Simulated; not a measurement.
## Varying the input for SrHg

All trials start from this input:

```yaml
crystal:
  lattice:
    - [3.96299693, 0.0, 0.0]
    - [0.0, 3.96299693, 0.0]
    - [0.0, 0.0, 3.96299693]
  atoms:
    - { symbol: Sr, position: [0.5, 0.5, 0.5] }
    - { symbol: Hg, position: [0.0, 0.0, 0.0] }
basis:
  ecutwfc: 420
kpoints:
  mp_grid: { grid: [4, 4, 4] }
hamiltonian:
  xc: pbe
scf:
  occupations: { method: gaussian, width: 0.1 }
output:
  forces: true
  stress: true
  eigenvalues: true
```

Command:

```bash
dft run input.yaml --threads 1 --pin off --max-ram 1331MiB --backend cpu --events-out ev --progress --plain --runs-dir out
```

The run converges in 6 SCF iterations on 10 irreducible k-points: pressure 1.59 GPa, no gap.

These settings were drawn at random to show what each does; none of the numbers is a converged property of the crystal. Each trial's input is given as a difference from the reference's; energies are extrapolated to zero smearing where there is one, and pressure is positive in compression. Charged cells sit in a uniform background, and their pressures hang on that convention.

Trial 1:

```diff
 basis:
+  ecutrho_ratio: 8
 scf:
-  occupations: { method: gaussian, width: 0.1 }
+  occupations: { method: gaussian }
+magnetization:
+  spin_polarized: true
```

The run converges in 11 SCF iterations on 10 irreducible k-points: energy 0.01 meV per atom above the reference, pressure 1.59 GPa, no gap, cell moment 0.00 μB. It warns that no starting moments were given; that the state wasn't tested for a lower one.

Trial 2 (origin moved):

```diff
 crystal:
   atoms:
-    - { symbol: Sr, position: [0.5, 0.5, 0.5] }
-    - { symbol: Hg, position: [0.0, 0.0, 0.0] }
+    - { symbol: Sr, position: [0.958, 0.535, 0.828] }
+    - { symbol: Hg, position: [0.458, 0.035, 0.328] }
 basis:
-  ecutwfc: 420
+  ecutwfc: 600
 scf:
-  occupations: { method: gaussian, width: 0.1 }
+  occupations: { method: gaussian, width: 0.24 }
```

The run converges in 6 SCF iterations on 10 irreducible k-points: energy 1.83 meV per atom below the reference, pressure 1.55 GPa, no gap.

Trial 3:

```diff
 crystal:
   atoms:
-    - { symbol: Hg, position: [0.0, 0.0, 0.0] }
+    - { symbol: Xx, position: [0.0, 0.0, 0.0] }
 basis:
-  ecutwfc: 420
+  ecutwfc: "24 Ry"
+  precision: f64
 scf:
-  occupations: { method: gaussian, width: 0.1 }
+  occupations: { method: tetrahedron }
+  max_iter: 40
```

The program refuses the input:

```text
Error: YAML parse error: error: line 8 column 17: `Xx` is not an element symbol (H … Og, case-exact)
```

Next try, with these keys changed back:

```diff
 crystal:
   atoms:
-    - { symbol: Xx, position: [0.0, 0.0, 0.0] }
+    - { symbol: Hg, position: [0.0, 0.0, 0.0] }
```

The run converges in 7 SCF iterations on 10 irreducible k-points: energy 15.8 meV per atom above the reference, pressure 1.54 GPa, no gap. It warns that the printed bands weren't solved further after the SCF; that the cutoff lies under the recommended one, 420 eV for these potentials; that forces and stress under tetrahedra may miss the energy's slope.

Trial 4:

```diff
 basis:
-  ecutwfc: 420
+  ecutwfc: "44 Ry"
 kpoints:
-  mp_grid: { grid: [4, 4, 4] }
+  mp_grid: { grid: [1, 3, 3], shift: [0.5, 0.5, 0.5] }
+magnetization:
+  spin_polarized: true
+  initial_magnetization: 1.0
```

The run converges in 15 SCF iterations on 3 irreducible k-points: energy 314 meV per atom above the reference, pressure 1.11 GPa, no gap, cell moment 0.44 μB. It warns that the mesh lowers the symmetry.

Trial 5:

```diff
+total_charge: -1
 kpoints:
-  mp_grid: { grid: [4, 4, 4] }
+  mp_grid: { grid: [1, 1, 1], shift: [0.5, 0.5, 0.5] }
 hamiltonian:
+  hubbard: { sites: [{ species: Hg, l: d, u_eff: 1.8 }] }
 scf:
+  mixing: { algorithm: broyden, ndim: 2 }
+  eigensolver: { mixed_precision: false }
+  max_iter: 70
 output:
+  optics: { e_range: [0, 10], sigma: 0.2 }
```

The run converges in 18 SCF iterations on 1 irreducible k-point: pressure -0.50 GPa (with the neutralising background of the charged cell), no gap. It warns that optics were asked on partly filled bands. Under a U the state reached may not be the lowest.

Trial 6:

```diff
 kpoints:
-  mp_grid: { grid: [4, 4, 4] }
+  mp_grid: { kspacing: 0.97 }
 scf:
-  occupations: { method: gaussian, width: 0.1 }
+  occupations: { method: fermi_dirac, width: "300 K" }
+  mixing: { algorithm: msr1, ndim: 3, q_tf: 0.45 }
+  self_checks: high
+  max_iter: 64
 output:
-  stress: true
+  stress: false
```

The run converges in 7 SCF iterations on 4 irreducible k-points: energy 236 meV per atom below the reference, no gap.

Trial 7 (volume scaled):

```diff
 crystal:
   lattice:
-    - [3.96299693, 0.0, 0.0]
-    - [0.0, 3.96299693, 0.0]
-    - [0.0, 0.0, 3.96299693]
+    - [4.325186645, 0.0, 0.0]
+    - [0.0, 4.325186645, 0.0]
+    - [0.0, 0.0, 4.325186645]
 scf:
+  convergence: { dr2_threshold: "1e-6 eV" }
```

The run converges in 6 SCF iterations on 10 irreducible k-points: energy 98.2 meV per atom above the reference, pressure -3.57 GPa, no gap. It warns that the SCF threshold is loose for the forces; that the SCF threshold is loose for the stress.

Trial 8:

```diff
 basis:
+  ecutrho_ratio: 2
 scf:
+  lower_state_search: "off"
+  max_iter: 58
```

The run converges in 6 SCF iterations on 10 irreducible k-points: energy 0.27 meV per atom below the reference, pressure 1.61 GPa, no gap. It warns that the density cutoff lies under the recommended one.

Trial 9:

```diff
 hamiltonian:
-  xc: pbe
+  xc: scan
+  dispersion: d4
 scf:
-  occupations: { method: gaussian, width: 0.1 }
+  occupations: { method: cold, width: 0.014 }
+  mixing: { beta: 0.097 }
+  initial_density: { chi_scale: 0, normalization: atom }
+  max_iter: 79
```

The program refuses the input:

```text
Error: YAML parse error: error: line 14 column 7: hamiltonian.xc: unknown variant `scan`, expected one of `lda`, `lda-pw`, `pw92`, `pbe`, `pbesol`, `rpbe`, `revpbe`, `blyp`, `pbe0`, `revpbe0`, `b3lyp`, `b3lyp5`, `hse06`, `wpbeh`, `hiss`, `lc_wpbe`, `cam_b3lyp`, `hf`, `r2scan` …
```

Next try, with these keys changed back:

```diff
 hamiltonian:
-  xc: scan
+  xc: pbe
```

The run converges in 8 SCF iterations on 10 irreducible k-points: pressure 0.30 GPa, no gap.

Trial 10:

```diff
 crystal:
   atoms:
-    - { symbol: Hg, position: [0.0, 0.0, 0.0] }
+    - { symbol: Hg, position: [0.0, 0.0, 0.0], spin: 2.0 }
 basis:
-  ecutwfc: 420
+  ecutwfc: 170
 kpoints:
-  mp_grid: { grid: [4, 4, 4] }
+  mp_grid: { grid: [2, 2, 2] }
 hamiltonian:
-  xc: pbe
+  xc: lda
+  dispersion: none
 scf:
-  occupations: { method: gaussian, width: 0.1 }
+  occupations: { method: cold, width: 0.055 }
+  lower_state_search: "off"
 output:
+  populations: true
+magnetization:
+  spin_polarized: true
+relax:
+  adjacent_minimum: "off"
+  f_tol: 0.007
+  max_steps: 10
```

The relaxation ends after 1 step and 12 SCF iterations, 0.00 meV per atom in free energy under its start, at 31.12 Å³/atom: pressure -3.94 GPa (unreliable at so low a cutoff), no gap, cell moment 0.50 μB. It warns that the cutoff lies under the recommended one, 420 eV for these potentials; that the SCF threshold is loose for the stress.

Wall time of the runs with 2 atoms in the input, where recorded: LDA relaxation, 1.8 s; PBE single point (8 runs), 1.5 to 4 s each; PBE+D4 single point, 2.3 s; PBE+U single point, 8.8 s. They ran on one thread (processor not recorded). This isn't a like-for-like benchmark. The program was a development build.
